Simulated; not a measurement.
# BaSn2: equal strain of all cell vectors

An exercise on one series of results from a longer session: the logs are not shown, and one member is left open.

Computed with an electronic-structure code (DFT PBE, scalar-relativistic, plane waves, PAW, unless a step's input says otherwise).

3 further runs of the same task are left out: 3 set aside as unsound or not needed.

**The structure to begin with**

The structure is trigonal, space group P-3m1 (No. 164). The conventional cell has a = 4.761 Å, b = 4.761 Å, c = 5.571 Å, α = 90.00°, β = 90.00°, γ = 120.00°. Ba (site symmetry -3m) has 6 Sn at 3.52 Å as nearest neighbours. Sn (site symmetry 3m) is surrounded by 3 Sn at 2.99 Å.

Coordinates:

```
CELL_PARAMETERS angstrom
4.76102 0.00000 0.00000
-2.38051 4.12316 0.00000
0.00000 0.00000 5.57092
ATOMIC_POSITIONS crystal
Ba 0.00000 0.00000 0.50000
Sn 0.66667 0.33333 0.89542
Sn 0.33333 0.66667 0.10458
```

It is the result of an earlier relaxation at this level (volume 36.45 Å³/atom; gap on the mesh: 0.07 eV).

The unstrained cell comes from an earlier run at this level (3 atoms, E(σ→0) -17999.7652 eV, gap none (metal)).

Set-up of the first run:

File input.yaml:

```yaml
crystal:
  lattice:
    - [4.6657968332, 0.0, 0.0]
    - [-2.3328984166, 4.0406985865, 0.0]
    - [0.0, 0.0, 5.4595043805]
  atoms:
    - { symbol: Ba, position: [0.0, 0.0, 0.5] }
    - { symbol: Sn, position: [0.6666666667, 0.3333333333, 0.8954226839] }
    - { symbol: Sn, position: [0.3333333333, 0.6666666667, 0.1045773161] }
basis:
  ecutwfc: 420
kpoints:
  mp_grid: { grid: [9, 9, 6] }
hamiltonian:
  xc: pbe
scf:
  occupations: { method: gaussian, width: 0.01 }
output:
  forces: true
  stress: true
  eigenvalues: true
relax:
  adjacent_minimum: "off"
  f_tol: 0.008
  max_steps: 40
```

The run is started by

```console
dft run input.yaml --threads 1 --pin off --max-ram 1331MiB --backend cpu --events-out ev --progress --plain --runs-dir out
```

Steps of the session up to this table: The cell strained by -2.0 %; Strain +2.0 %; Seeking the band edges at +2.0 %; Strain -4.0 %; Strain +4.0 %; Seeking the band edges at +4.0 %; At -6.0 %; At +6.0 %; Band edges over the zone at +6.0 %.

One of the session's tables, all rows but one given; the rest of the session is left out.

Lengths are those of the vectors of the cell that was run; stresses in GPa:

```
strain (%)  ΔE (meV/atom)  a (Å)  b (Å)  c (Å)
      -6.0          150.4  4.475  4.475  5.237
      -4.0           61.3  4.571  4.571  5.348
      -2.0              ?      ?      ?      ?
      +0.0            0.0  4.761  4.761  5.571
      +2.0           13.2  4.856  4.856  5.682
      +4.0           48.8  4.951  4.951  5.794
      +6.0          102.6  5.047  5.047  5.905
```

**Question.** Estimate the row for strain (%) = -2.0.

Worked estimate for «ΔE (meV/atom)». A straight line through the neighbours (-4.0, 61.3) and (0.0, 0.0) gives 61.3 + (0.0 − 61.3) × (-2.0 + 4.0) / (0.0 + 4.0) = 30.6; a parabola fitted to 4 rows on both sides gives 13.6.

The run gave: ΔE (meV/atom): 13.9; a (Å): 4.666; b (Å): 4.666; c (Å): 5.460. In «ΔE (meV/atom)» the line misses by +16.7 and the parabola by -0.3.

ΔE is over the unstrained cell. Stress in GPa, positive in compression, on the Cartesian axes of the input. 

Limits of these values: Warnings in the runs' records: stress scf threshold loose, band edges overlap.

Timing: 12 timed runs behind this (inputs of 3 atoms) needed 8.2 to 34 s of wall time each (median 17 s), on one thread (processor not recorded). For example: PBE single point, 8.2 s; PBE relaxation (6 runs), 13 to 18 s each; PBE cell relaxation, 34 s. The times give a sense of scale, and aren't a controlled comparison. The program was a development build.
